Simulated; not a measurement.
## Structure search for Rb2S

The calculation used DFT PBE, scalar-relativistic, plane waves, PAW. Settings: cutoff 420 eV, Γ-centred meshes spaced at most about 0.3 Å⁻¹ (2π included), Gaussian smearing. No spin polarisation.

Energies over the elements count from the elements' standard structures at the same level, with no fitted energy shifts.

These are static total energies at zero pressure. Only the structures computed here compete, so a lower one can exist. No dispersion correction is applied, so the spacing and binding between layers, chains or molecules are poorly described (P6/mmm), and this can change margins and order among such cells. Kohn–Sham gaps at this level usually fall short of measured ones. The reference form of S is held partly by dispersion forces, which this level lacks.

Invented guesses and database cells were relaxed alike, and ends that match in structure were merged. ΔE counts from the first row. Coordination counts S atoms around Rb (those within 1.25 times the shortest such distance or 1.15 times the sum of covalent radii; a plus sign parts nearer from farther groups; a slash parts the counts of unlike sites). The ends were matched against large subsets of the Crystallography Open Database and the Materials Project, so a missing match doesn't prove that a structure is unreported.

```tsv
#	reached from	type and space group	atoms	Å³/atom	coordination	ΔE (meV/atom)	gap on mesh (eV)	in databases	checks
1	a cell as deposited in COD	anti-fluorite, Fm-3m (No. 225)	3	40.0	Rb 4	0	1.96	COD	no imaginary mode on a 2×2×2 q mesh
2	random cell with space group Cmce	Cmce (No. 64)	6	38.4	Rb 4	67	1.91	no match	-
3	a measured cell (COD)	P6_3/mmc (No. 194)	6	34.4	Rb 3+2/6	87	1.90	COD	-
4	random cell	P6/mmm (No. 191)	3	254.2	Rb 1	932	0.49	no match	-
```

The lowest: Space group Fm-3m (No. 225), cubic, a = 7.832 Å. Around Rb lie 4 S at 3.39 Å and 6 Rb at 3.92 Å; S has 8 Rb at 3.39 Å. Its energy over the elements is −1.017 eV/atom. It is a structure that the Crystallography Open Database (COD) lists.

```cif
data_structure
_symmetry_space_group_name_H-M 'Fm-3m'
_symmetry_Int_Tables_number 225
_cell_length_a 7.8324
_cell_length_b 7.8324
_cell_length_c 7.8324
_cell_angle_alpha 90.000
_cell_angle_beta 90.000
_cell_angle_gamma 90.000
_cell_volume 480.48
loop_
_atom_site_label
_atom_site_type_symbol
_atom_site_symmetry_multiplicity
_atom_site_Wyckoff_symbol
_atom_site_fract_x
_atom_site_fract_y
_atom_site_fract_z
_atom_site_occupancy
Rb1 Rb 8 c 0.25000 0.75000 0.75000 1
S1 S 4 a 0.00000 0.00000 0.00000 1
```

The second: Space group Cmce (No. 64), orthorhombic, a = 5.815 Å, b = 8.635 Å, c = 9.170 Å. Rb has 4 S at 3.27–3.59 Å, 3 Rb at 3.58–3.59 Å, 2 Rb at 4.20 Å and 4 Rb at 4.80–4.90 Å; S has 8 Rb at 3.27–3.59 Å. Counting S atoms around Rb, the first and the second both have Rb 4. Cells relaxed within their symmetry can be saddle points. Some types were kept out of the candidates beforehand, so the set may lack a known form.
